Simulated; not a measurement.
Relaxing ScCu

Method: DFT r2SCAN, scalar-relativistic, plane waves, PAW. Settings: 500 eV cutoff, 16×16×16 k-mesh, Gaussian smearing of 0.10 eV, no spin polarisation.

What was changed: biaxial strain in the a-b plane, c and atoms relaxed: +1.0 %.

Command:

```bash
dft run input.yaml --threads 1 --pin off --max-ram 2560MiB --backend cpu --events-out ev --progress --plain --runs-dir out
```

Input:

```yaml
crystal:
  lattice:
    - [3.2693880222, 0.0, 0.0]
    - [0.0, 3.2693880222, 0.0]
    - [0.0, 0.0, 3.2175957367]
  atoms:
    - { symbol: Sc, position: [0.5, 0.5, 0.5] }
    - { symbol: Cu, position: [0.0, 0.0, 0.0] }
basis:
  ecutwfc: 500
kpoints:
  mp_grid: { grid: [16, 16, 16] }
hamiltonian:
  xc: r2scan
scf:
  occupations: { method: gaussian, width: 0.1 }
output:
  forces: true
  stress: true
  eigenvalues: true
relax:
  adjacent_minimum: "off"
  f_tol: 0.008
  max_steps: 40
  cell: { stress_tol: 0.015, fix: [a, b, gamma] }
```

F is the free energy. Steps run on the plane waves of an earlier cell, but the last one, and at times one on the way, on a freshly chosen basis, so a repeated geometry can differ a little in energy. The held parts of the cell keep their stress, so P needn't end at zero.

Steps:

```
step F − F(1) (eV) largest force component (eV/Å) V (Å³/atom) P (GPa)
   1         0.0000                           0.000       17.196    -1.35
   2        -0.0003                           0.000       17.106    -0.86
   3        -0.0003                           0.000       17.134    -1.01
   4        -0.0002                           0.000       17.134    -1.02
```

Relaxed structure:

```cif
data_structure
_symmetry_space_group_name_H-M 'P 1'
_symmetry_Int_Tables_number 1
_cell_length_a 3.2694
_cell_length_b 3.2694
_cell_length_c 3.2059
_cell_angle_alpha 90.000
_cell_angle_beta 90.000
_cell_angle_gamma 90.000
_cell_volume 34.27
loop_
_atom_site_label
_atom_site_type_symbol
_atom_site_fract_x
_atom_site_fract_y
_atom_site_fract_z
_atom_site_occupancy
Sc1 Sc 0.50000 0.50000 0.50000 1
Cu1 Cu 0.00000 0.00000 0.00000 1
```

Symmetry: P4/mmm, No. 123, tetragonal system. The conventional cell has a = 3.269 Å, b = 3.269 Å, c = 3.206 Å, α = 90.00°, β = 90.00°, γ = 90.00°. Around Sc (site symmetry 4/mmm) lie 8 Cu at 2.81 Å and 6 Sc at 3.21 to 3.27 Å. Cu (site symmetry 4/mmm) is surrounded by 8 Sc at 2.81 Å and 6 Cu at 3.21 to 3.27 Å.

The run converged. It took 110 s on 1 thread of Arm Neoverse V2, on a shared host, peak memory 0.63 GiB.